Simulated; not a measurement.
**Calculated with an electronic-structure code: CaCO3, settings compared**

input.yaml:

```yaml
crystal:
  lattice:
    - [2.47351474, 1.42808579, 5.782454]
    - [-2.47351474, 1.42808579, 5.782454]
    - [0.0, -2.85617158, 5.782454]
  atoms:
    - { symbol: Ca, position: [0.0, 0.0, 0.0] }
    - { symbol: Ca, position: [0.5, 0.5, 0.5] }
    - { symbol: C, position: [0.25, 0.25, 0.25] }
    - { symbol: C, position: [0.75, 0.75, 0.75] }
    - { symbol: O, position: [0.4992, 0.0008, 0.25] }
    - { symbol: O, position: [0.25, 0.4992, 0.0008] }
    - { symbol: O, position: [0.0008, 0.25, 0.4992] }
    - { symbol: O, position: [0.5008, 0.9992, 0.75] }
    - { symbol: O, position: [0.75, 0.5008, 0.9992] }
    - { symbol: O, position: [0.9992, 0.75, 0.5008] }
  symmetry: { tolerance: 0.0003 }
kpoints:
  mp_grid: { grid: [4, 4, 4], shift: [0, 0, 0] }
magnetization:
  spin_polarized: false
scf:
  occupations: { method: methfessel_paxton, width: 0.1355 }
hamiltonian:
  pseudopotentials: { kind: paw }
  xc: r2scan
basis:
  ecutwfc: 500
output:
  forces: true
  stress: true
  eigenvalues: true
  write_density: true
  write_potential: true
  elf: true
  volumetric_format: npy
```

Launch command:

```bash
dft run input.yaml --threads 1 --pin off --max-ram 2560MiB --backend cpu --events-out ev --progress --plain --runs-dir out
```

Origin of the cell: a database entry, scaled a little.

Output of this run (shortened):

```
Warning: crystal.lattice misses the space group found at crystal.symmetry.tolerance 3.0e-4 in a digit that the deck types, which is why this is a warning: making the lattice exact moves one o […]
Pseudopotentials: kind: paw
Pseudopotential: Ca, paw, valence charge 10, recommended cutoff 500 eV (meta_gga), Ca.paw
Pseudopotential: C, paw, valence charge 4, recommended cutoff 500 eV (meta_gga), C.paw
Pseudopotential: O, paw, valence charge 6, recommended cutoff 500 eV (meta_gga), O.paw
Functional definition: r2SCAN
  exchange = r2scan_x(k0 = k0, k1 = k1, a1 = a1)
  correlation = r2scan_c
Crystal: 10 atoms, lattice volume = 122.555 Å³
Basis set: ecut = 500 eV, 3099 PW (Γ), exchange–correlation on 192×192×192 points (64 copies of the dense FFT grid, shifted against one another)
Bands: 42, of which v1, the nominal top of the filled ones, is band 32 counted from 1 (31 counted from 0)
[… 12 lines left out …]
Initial density: superposition of atomic densities (neutral atoms: chi_scale 0, normalization atom), corrected by the library's trained network
Functional: x = r2scan, c = r2scan; τ floored in thin density (d = 2e-4 eV/Å³)
SCF iter   1: F=—  HF=-7566.020146 eV  Δρ=9.21e-3  dr2=8.07e-2  dr2_τ=1.36e0
SCF iter   2: F=—  HF=-7566.244589 eV  S|Δr|=    0.00e0  Δρ=4.52e-3  dr2=1.15e-2  dr2_τ=2.71e-3  defer=24
SCF iter   3: F=—  HF=-7566.241178 eV  S|Δr|=    0.00e0  Δρ=1.15e-3  dr2=9.24e-4  dr2_τ=1.37e-4  defer=24
SCF iter   4: F=—  HF=-7566.240977 eV  S|Δr|=    0.00e0  Δρ=2.60e-4  dr2=4.57e-5  dr2_τ=1.04e-5  defer=24
SCF iter   5: F=—  HF=-7566.241112 eV  S|Δr|=    0.00e0  Δρ=4.77e-5  dr2=3.03e-6  dr2_τ=5.38e-7  defer=24
SCF iter   6: F=—  HF=-7566.241113 eV  S|Δr|=    0.00e0  Δρ=1.19e-5  dr2=1.60e-7  dr2_τ=1.83e-8  defer=24
SCF iter   7: F=-7566.241113 eV  HF=-7566.241113 eV  S|Δr|=    0.00e0  Δρ=1.81e-6  dr2=4.38e-9  dr2_τ=2.80e-10
SCF 1 converged in 7 iterations: F = -7566.241113 eV  dr2 = 4.38e-9
SCF converged after 7 iterations
Stability not checked: this state was not tested for a lower state beside it, because cold or Methfessel-Paxton smearing, or corrected tetrahedra, fill the levels in a way that the test cannot read (fill_not_monotonic; […]
Free energy (F): -7566.241113 eV
Harris-Foulkes:  -7566.241113 eV  (|F-HF|=3.11e-9)
Internal energy: -7566.241113 eV  (E = F + TS)
E sigma→0 (E₀):  -7566.241113 eV
Fermi energy:    7.484638 eV
--- Per-component energies (eV) ---
  E_band       = -505.006319
  E_kinetic    = 1816.588781
  E_local      = -4274.303696  (includes V_loc(G=0)·N_el)
  E_nonlocal   = 469.276361
  E_hartree    = 1466.623236
  E_xc         = -809.954403
  E_vxc        = -1158.358938  (∫ρ·V_xc dr)
  E_paw        = -2895.362900  (= ΣΔE_a)
  E_vpaw       = -365.565654  (= ΣTr[D̂ρ^β])
  E_aug_tail   = 0.006334  (compensation charges beyond the density's cutoff)
  E_vtau       = 74.101329  (kinetic-family band-sum trace: ∫τ·v_τ [+ j·A + Jᵃ·Aᵃ] dr)
  E_ewald      = -3338.432304
  E_core_change = -0.682524  (= ΣΔE_core)
  E_smearing   = 0.000000  (= −TS)
  Σ components = -7566.241113   (vs F -7566.241113, Δ=0.00e0)
--- Forces (eV/Å), atoms counted from 1 ---
[… 5 lines left out …]
  atom   6  O     -2.207358     3.823256    -0.000000
  atom   7  O     -2.207358    -3.823256     0.000000
  atom   8  O     -4.414716     0.000000    -0.000000
  atom   9  O      2.207358    -3.823256     0.000000
  atom  10  O      2.207358     3.823256    -0.000000
  max |Σ_I F_I| component: 2.89e-19 eV/Å
--- Stress (GPa, compression-positive) ---
       19.827998      -0.000000      -0.000000
       -0.000000      19.827998      -0.000000
       -0.000000      -0.000000      -2.481677
  P = ⅓ Tr σ = 12.3914 GPa (123.914 kbar)
```

The same input was run again with these changes:

1. `scf.mixing.algorithm` default → anderson; `scf.mixing.beta` default → 0.05; `scf.mixing.ndim` default → 2; `kpoints.mp_grid.grid` [4, 4, 4] → [1, 1, 1]
2. `scf.algorithm` default → density_mixing
3. `scf.n_extra_bands` default → 32; `scf.occupations.method` methfessel_paxton → cold; `scf.occupations.width` 0.1355 → 0.15
4. `scf.occupations.width` 0.1355 → 0.005

| run | end | SCF iterations | P (GPa) | max force component (eV/Å) | moment (μB) | ΔE(σ→0) (meV/atom) |
| --- | --- | --- | --- | --- | --- | --- |
| base | converged | 7 | 12.39 | 4.415 | – | 0 |
| 1 | converged | 40 | 12.79 | 4.254 | – | 100.25 |
| 2 | converged | 7 | 12.39 | 4.415 | – | 0.00 |
| 3 | converged | 6 | 12.39 | 4.415 | – | 0.00 |
| 4 | converged | 7 | 12.39 | 4.415 | – | 0.00 |

Energies are compared only where functional, datasets, charge and starting cell are the same.

Not properties of the system: run 1 (too coarse or loose: `kpoints.mp_grid.grid` = [1, 1, 1]).

Caveats of the base run: the database entry stands far from equilibrium and may be faulty.

The base run took 9.3 s of wall time on 1 CPU thread(s) of a shared host, from the program's own first density.
